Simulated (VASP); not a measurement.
SiO2 (Quartz):

```
Si O
1.0
     5.04636    0.00000    0.00000
    -2.52318    4.37028    0.00000
     0.00000    0.00000    5.55117
Si O
3 6
Direct
  0.53018 0.00000 0.33333
  0.00000 0.53018 0.66667
  0.46982 0.46982 0.00000
  0.14505 0.41279 0.88150
  0.58721 0.73226 0.21483
  0.26774 0.85495 0.54817
  0.41279 0.14505 0.11850
  0.73226 0.58721 0.78517
  0.85495 0.26774 0.45183
```

The cell isn't the ideal one: a relaxed cell with its volume scaled by 1.06.

```yaml
Program: VASP 6.6.1
Task: relaxation of shape and atoms at fixed volume
Functional: PBEsol
Potentials_or_basis: VASP PAW PBE potentials, release 64 (Si, O)
Cutoff: 600 eV
k_mesh: 6 × 6 × 5
Occupations: gaussian, width 0.03 eV
Spin: no spin polarisation
```

At the start: pressure -9.8 GPa; volume 13.60 Å³/atom.

**Question.** Where does the relaxation end?

**Answer.** Over 21 steps the energy falls by 20.8 meV/atom; space group P3_121 (No. 152, to 0.05 Å).

The path:
```csv
step,energy change (eV),largest force (eV/Å),pressure (GPa)
1,0.0000,0.5728,-9.78
2,-0.0753,0.3396,-7.78
3,-0.1151,0.2547,-4.97
4,-0.1328,0.3371,-4.44
5,-0.1354,0.4664,-4.14
6,-0.1409,0.4265,-4.04
7,-0.1546,0.3078,-3.75
8,-0.1705,0.1657,-3.19
9,-0.1573,0.4989,-2.20
10,-0.1727,0.1554,-2.89
11,-0.1747,0.1356,-2.81
12,-0.1794,0.1363,-2.55
13,-0.1841,0.1873,-2.08
14,-0.1859,0.1149,-1.86
15,-0.1860,0.0723,-1.91
16,-0.1867,0.0479,-1.80
17,-0.1871,0.0335,-1.62
18,-0.1872,0.0248,-1.61
19,-0.1872,0.0243,-1.61
20,-0.1872,0.0158,-1.61
21,-0.1873,0.0070,-1.59
```

Final structure:
```
CELL_PARAMETERS angstrom
5.05537 0.00000 0.00000
-2.52769 4.37808 0.00000
0.00000 0.00000 5.53140
ATOMIC_POSITIONS crystal
Si 0.51786 0.00000 0.33333
Si 0.00000 0.51786 0.66667
Si 0.48214 0.48214 0.00000
O 0.17135 0.41678 0.86328
O 0.58322 0.75457 0.19661
O 0.24543 0.82865 0.52995
O 0.41678 0.17135 0.13672
O 0.75457 0.58322 0.80339
O 0.82865 0.24543 0.47005
```

Caveat: the PAW data sets were made with another functional, which shifts forces and pressure a little.

The PBEsol relaxation behind this (9 atoms in its input) took 3.6 min of wall time on 4 MPI ranks of Intel Xeon 6975P-C (Granite Rapids). Command: `mpirun -np 4 vasp_std > vasp.out`. The host was shared, so the time is rough.
